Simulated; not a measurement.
# CrCuSe2 (R3m): majority and minority states

The source of the geometry is a structure as deposited in COD; atoms and cell stay fixed.

Functional, mesh and filling: LDA, 8×8×8 k mesh, Fermi–Dirac smearing of 0.05 eV. LAPW is all-electron LAPW. Site moments are integrated in spheres about the atoms. DFT+U (Dudarev's form): U = 3.0 eV on Cr d, U = 3.0 eV on Cu d.

The run was typed so:

```yaml
crystal:
  lattice:
    - [1.838, 1.0611697948, 6.4566666667]
    - [-1.838, 1.0611697948, 6.4566666667]
    - [0.0, -2.1223395895, 6.4566666667]
  atoms:
    - { symbol: Cr, position: [0.0, 0.0, 0.0], spin: 3.0 }
    - { symbol: Cu, position: [0.144, 0.144, 0.144] }
    - { symbol: Se, position: [0.261, 0.261, 0.261] }
    - { symbol: Se, position: [0.739, 0.739, 0.739] }
magnetization:
  spin_polarized: true
kpoints:
  mp_grid: { grid: [8, 8, 8] }
scf:
  occupations: { method: fermi_dirac, width: 0.05 }
hamiltonian:
  xc: lda
  pseudopotentials: { kind: all_electron, lapw: { basis_error: 0.001 } }
  hubbard:
    sites: [{ species: Cr, l: d, u_eff: 3 }, { species: Cu, l: d, u_eff: 3 }]
output:
  forces: true
  stress: true
  eigenvalues: true
  hubbard: { sites: [{ species: Cr, l: d }, { species: Cu, l: d }] }
  populations: true
  dos: { projected: true, de: 0.1, e_range: [-10, 8] }
```

Command: `dft run input.yaml --threads 2 --pin off --max-ram 6144MiB --backend cpu --events-out ev --progress --plain --runs-dir out`

Task: Give the density of states by spin, smoothed by a Gaussian of 0.15 eV.

Result: 
```tsv
E − E_F (eV)	majority (states/eV/cell)	minority (states/eV/cell)
-7.00	0.00	0.00
-6.75	0.11	0.00
-6.50	0.58	0.02
-6.25	1.17	0.23
-6.00	1.27	0.83
-5.75	0.80	1.30
-5.50	1.07	1.16
-5.25	2.14	0.67
-5.00	1.62	1.51
-4.75	1.44	1.99
-4.50	2.13	1.90
-4.25	3.43	2.56
-4.00	3.13	3.88
-3.75	2.84	3.03
-3.50	3.08	2.27
-3.25	4.82	3.36
-3.00	5.14	2.46
-2.75	4.08	2.03
-2.50	3.53	2.47
-2.25	2.73	2.32
-2.00	2.13	2.13
-1.75	2.18	2.03
-1.50	1.82	2.21
-1.25	1.41	1.54
-1.00	1.09	0.93
-0.75	0.94	0.61
-0.50	0.75	0.36
-0.25	0.43	0.16
0.00	0.31	0.04
0.25	0.76	0.00
0.50	1.23	0.00
0.75	1.27	0.00
1.00	1.58	0.01
1.25	1.52	0.14
1.50	0.97	0.50
1.75	0.42	1.08
2.00	0.09	1.58
2.25	0.01	1.63
2.50	0.01	2.59
2.75	0.05	2.88
3.00	0.16	3.42
3.25	0.30	3.48
3.50	0.49	2.23
3.75	0.67	0.74
4.00	0.81	0.48
4.25	0.99	0.73
4.50	1.11	1.01
```
Site moments (μB): Cr1 3.09, Cu2 -0.04, Se3 -0.18, Se4 -0.11. Cell moment 3.01 μB.

Löwdin populations of d and f shells (filled inner shells left out):

| shell | up | down |
| --- | --- | --- |
| Cr1 3d | 4.13 | 0.69 |
| Cu2 3d | 4.91 | 4.94 |

The magnetic state is the one that this cell and start allow. It needn't be the compound's measured order, which may need a larger cell or be absent.

Cost: the run behind this (4 atoms in its input) took 4.9 min of wall time on 2 threads of Arm Neoverse V1, with a peak memory of 1.3 GiB. The host was shared, and the program was a development build.
